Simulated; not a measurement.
## How far is PAW off for ZrPt?

```
Zr Pt
1.0
     3.36011    0.00000    0.00000
     0.00000    3.36011    0.00000
     0.00000    0.00000    3.36011
Zr Pt
1 1
Direct
  0.50000 0.50000 0.50000
  0.00000 0.00000 0.00000
```

Atoms are numbered in the order listed.

Conventional cell: a = 3.360 Å, b = 3.360 Å, c = 3.360 Å, α = 90.00°, β = 90.00°, γ = 90.00°. Zr (atom 1) is surrounded by 8 Pt at 2.91 Å. Around Pt (atom 2) lie 8 Zr at 2.91 Å.

The cell is the one relaxed in the Materials Project (mp-11554), not relaxed further here; entries there can be hypothetical.

No spin–orbit coupling, which matters for the heavy atoms here.

Methods: DFT, PBE, PAW with the program's default frozen-core files, scalar-relativistic; DFT, PBE, all-electron PAW with datasets made for the crystal, scalar-relativistic; DFT, PBE, all-electron LAPW, scalar-relativistic.

For PAW: a Γ-centred 10×10×10 k mesh, Fermi–Dirac smearing of 0.05 eV, cutoff 420 eV, no spin polarisation. The crystal-made all-electron datasets (AE datasets) take a cutoff of 260 eV at this cell. LAPW targets a basis error of 1 meV/atom. The runs share mesh, smearing and spin set-up. Plane-wave (PAW) pressures include the program's estimate of the Pulay term.

Stress and pressure are positive in compression.

Levels count from the Fermi level.

```json
{"quantity": "pressure (GPa)", "PAW": "-0.81", "AE datasets": "-0.80", "LAPW": "-0.81"}
{"quantity": "highest filled level at R (eV)", "PAW": "-1.749", "AE datasets": "-1.748", "LAPW": "-1.748"}
{"quantity": "lowest empty level at R (eV)", "PAW": "1.960", "AE datasets": "1.957", "LAPW": "1.957"}
{"quantity": "highest filled level at X (eV)", "PAW": "-1.186", "AE datasets": "-1.186", "LAPW": "-1.186"}
{"quantity": "lowest empty level at X (eV)", "PAW": "0.522", "AE datasets": "0.522", "LAPW": "0.522"}
```

PAW's pressure differs from the LAPW value by about 0.01 GPa or less. Datasets made for the crystal and LAPW share parts of one code, so their agreement isn't an independent check.

Time and hardware: 3 timed runs behind this (inputs of 2 atoms) needed 13 to 38 s of wall time each, on one thread of Arm Neoverse V2. Launch command: `dft run input.yaml --threads 1 --pin off --max-ram 2048MiB --backend cpu --events-out ev --progress --plain --runs-dir out`. The hosts were shared, so the times are rough. The program was a development build.
